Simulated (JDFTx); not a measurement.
# Cu3Pd under changes of volume

One of the cells (12.561 Å³/atom); the others are scaled copies at fixed shape and fractional positions:

```
Pd Cu
1.0
     3.69000    0.00000    0.00000
     0.00000    3.69000    0.00000
     0.00000    0.00000    3.69000
Pd Cu
1 3
Direct
  0.00000 0.00000 0.00000
  0.50000 0.50000 0.00000
  0.50000 0.00000 0.50000
  0.00000 0.50000 0.50000
```

| Property | Result |
| --- | --- |
| Program | JDFTx 1.7.0 (patched build) |
| Functional | PBEsol |
| Potentials or basis | PseudoDojo-SR-PBEsol-0.4.1-standard with smoothed tails |
| Cutoff | 1252 eV |
| Density cutoff | 10014 eV |
| k mesh | 7 × 7 × 7 |
| Occupations | fermi-dirac, width 0.05 eV |
| Spin | no spin polarisation |

| volume (Å³/atom) | energy over the lowest point (meV/atom) | pressure (GPa) |
| --- | --- | --- |
| 11.807 | ? | ? |
| 12.058 | 0.33 | 2.1 |
| 12.310 | 0.00 | -1.6 |
| 12.561 | 5.13 | -4.9 |
| 12.812 | 15.16 | -7.8 |
| 13.063 | 29.41 | -10.4 |
| 13.315 | 47.42 | -12.6 |

Question: What does the run at 11.807 Å³/atom give?

Answer: Energy over the lowest point 6.89 meV/atom; pressure 6.3 GPa.

Worked out: A Birch-Murnaghan fit of order 3 (a polynomial in V^(-2/3)) to the other rows has its minimum at 12.20 Å³/atom with B0 = V·E''(V) = 181 GPa and B' = 5.4. It gives 6.99 meV/atom at 11.807 Å³/atom, against the run's 6.89, and -dE/dV = 6.4 GPa, against 6.3.

Energies are extrapolated to zero smearing.

Caveats: this set's palladium file may shift the pressure by some GPa.

Timing: 7 timed runs behind this (PBEsol equation of state; inputs of 4 atoms) took 1.7 to 2 min of wall time each (median 1.8 min), on one thread of Intel Xeon 6975P-C (Granite Rapids). Launch command: `jdftx -c 1 -i Cu3Pd.in -o Cu3Pd.out`. The hosts were shared with other jobs.
